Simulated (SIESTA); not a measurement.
MgCl2, 6 atoms in the cell. The cell holds a slab with vacuum, 6 atoms: a = 3.641 Å, b = 3.641 Å, c = 23.653 Å, α = 90.00°, β = 90.00°, γ = 120.00°. 

| Property | Result |
| --- | --- |
| Program | SIESTA 5.4.2 |
| Task | single point |
| Functional | PBE |
| Potentials or basis | PseudoDojo 0.4 standard (PBE files) |
| Basis | DZDP (energy shift 0.003 Ry; two zetas on semicore shells) |
| Grid cutoff | 800 Ry |
| Energy shift | 0.003 Ry |
| k mesh | 8 × 8 × 1 |
| Occupations | fermi-dirac, width 0.05 eV |
| Spin | no spin polarisation |
| dipole correction | yes |

Potentials or basis: PseudoDojo 0.4 standard (PBE files), DZDP (energy shift 0.003 Ry; two zetas on semicore shells).

Run with:

```bash
$ siesta < MgCl2.fdf > MgCl2.out 2>&1
```

Hardware: 1 thread of Arm Neoverse V2, with other jobs on the host.

**Question.** How long does it take, and how much memory?

**Answer.** It took 56 s on 1 thread of Arm Neoverse V2 (shared host), peak memory 0.5 GiB. Counts: scf iterations 10, k points 37, bands 104.
